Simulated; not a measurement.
# SnS, space group Fm-3m: a convergence test of the plane-wave cutoff

Computed with the DFT code, driven from Python.

At the Python prompt:
```pycon
>>> import dft as az
>>> from tabulate import tabulate
>>> FUNCTIONAL = "lda"
>>> K_SPACING = 0.36
>>> OCCUPATIONS = "fixed"
>>> sns = (
...     az.Lattice.from_parameters(4.101219, 4.101219, 4.101219, alpha=60.0, beta=60.0, gamma=60.0)
...     .atom("Sn", (0.5, 0.5, 0.5))
...     .atom("S", (0.0, 0.0, 0.0))
... )
>>> [site.symbol for site in sns.resolved().sites]
['Sn', 'S']
>>> base = (
...     sns.calculation()
...     .functional(FUNCTIONAL)
...     .kpoints(spacing=K_SPACING)
...     .occupations(OCCUPATIONS)
...     .band_table()
... )
>>> rows = []
>>> for value in [250, 350, 450, 550, 650, 750]:
...     r = base.basis(value).run(threads=1, backend="cpu").report
...     rows.append((value, r["free_energy_ev"] / len(r["lattice"]["sites"]), r["n_iterations"], r["gap_by_band_count_ev"], r["n_pw"]))
...
DeckWarning: basis.ecutwfc = 250 eV is below the records' recommended 420 eV, and the density's cutoff is lower with it unless basis.ecutrho_ratio is high enough to keep the records' density cutoff: compare with a run at a higher cutoff
DeckWarning: basis.ecutwfc = 350 eV is below the records' recommended 420 eV, and the density's cutoff is lower with it unless basis.ecutrho_ratio is high enough to keep the records' density cutoff: compare with a run at a higher cutoff
>>> print(tabulate(rows, headers=["cutoff (eV)", "F/atom (eV)", "iterations", "gap by band count (eV)", "plane waves"], floatfmt=".4f", tablefmt="github"))
|   cutoff (eV) |   F/atom (eV) |   iterations |   gap by band count (eV) |   plane waves |
|---------------|---------------|--------------|--------------------------|---------------|
|           250 |    -3374.6903 |            6 |                   0.6260 |           411 |
|           350 |    -3374.9684 |            6 |                   0.6684 |           725 |
|           450 |    -3374.9710 |            6 |                   0.6694 |          1067 |
|           550 |    -3374.9714 |            6 |                   0.6695 |          1459 |
|           650 |    -3374.9717 |            6 |                   0.6696 |          1837 |
|           750 |    -3374.9717 |            6 |                   0.6696 |          2229 |
>>> # differences from the last row
>>> for row in rows[:-1]:
...     shift = 1000 * (row[1] - rows[-1][1])
...     print(f"{row[0]}: {shift:+.2f} meV/atom" + ("  (within 5 meV)" if abs(shift) < 5 else ""))
...
250: +281.38 meV/atom
350: +3.32 meV/atom  (within 5 meV)
450: +0.73 meV/atom  (within 5 meV)
550: +0.28 meV/atom  (within 5 meV)
650: +0.04 meV/atom  (within 5 meV)
```

From 350 eV on it stays within 5 meV an atom of the value at 750 eV; the first row (250 eV) is off by 281.4 meV and the last but one by 0.04 meV. The energy falls steadily, as expected when plane waves are added.

Caveats:
- Semilocal gaps usually lie well under measured ones.
- The structure is a deposited one; some such entries were measured under pressure or heat, so a shift against it needn't be the functional's error alone.
- Gaps and levels are Kohn-Sham values on a finite set of k-points, without spin-orbit coupling.
- Warnings are shown shortened and without file and line.
- Shifts are counted from the last row, which is itself no proven limit.
- Wall time of the script: 4 s on 1 thread of Intel(R) Xeon(R) Platinum 8488C (Sapphire Rapids), with other jobs on the host, peak memory 0.41 GiB.

(Lines on the test bed's own set-up are left out of the output.)
